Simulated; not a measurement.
NiS:

```
Ni S
1.0
     3.42500    0.00000    0.00000
    -1.71250    2.96614    0.00000
     0.00000    0.00000    5.34000
Ni S
2 2
Direct
  0.00000 0.00000 0.50000
  0.00000 0.00000 0.00000
  0.66667 0.33333 0.75000
  0.33333 0.66667 0.25000
```

- Program: an electronic-structure code
- Task: relaxation of cell and atoms
- Functional: SVWN5
- Potentials or basis: built-in PAW
- Cutoff: 420 eV (not typed: the program's choice for these potentials)
- k mesh: 9 × 9 × 5
- Occupations: fermi-dirac, width 0.05 eV
- Spin: collinear spin, ferromagnetic start
- Starting moments: [1.0, 1.0, 0.0, 0.0] μB

At the start: volume 13.56 Å³/atom.

Q: Where does the relaxation end?

A: It ends after 6 steps and the volume is 12.39 Å³/atom (-8.7 %); space group P6_3/mmc (No. 194, to 0.05 Å); moment 0.00 μB per cell.

The path:
| step | energy change (eV) | largest force (eV/Å) | volume (Å³) |
| --- | --- | --- | --- |
| 1 | 0.0000 | 0.0000 | 54.25 |
| 2 | -0.1879 | 0.0000 | 51.53 |
| 3 | -0.2320 | 0.0000 | 49.12 |
| 4 | -0.2352 | 0.0000 | 49.53 |
| 5 | -0.2352 | 0.0000 | 49.56 |
| 6 | -0.2338 | 0.0000 | 49.56 |

Final structure:
```xyz
4
Lattice="3.3785 0.0000 0.0000 -1.6893 2.9259 0.0000 0.0000 0.0000 5.0132" Properties=species:S:1:pos:R:3 pbc="T T T"
Ni    0.0000    0.0000    2.5066
Ni    0.0000    0.0000    0.0000
S     1.6893    0.9753    3.7599
S     0.0000    1.9506    1.2533
```

Caveat: the plane-wave basis is chosen anew once the cell has moved, so the energies of steps on either side of that aren't comparable; the PAW data sets come from PBE, with cores solved anew for the run's functional, which leaves a small shift of forces and pressure; the starting moments weren't kept.

The SVWN5 cell relaxation behind this (4 atoms in its input) took 27 s (wall time) on 2 threads of Arm Neoverse V1, with a peak memory of 0.38 GiB. Launch command: `dft run input.yaml --threads 2 --pin off --max-ram 5120MiB --backend cpu --events-out ev --progress --plain --runs-dir out`. The host was shared, so the time is rough. The program was a development build.
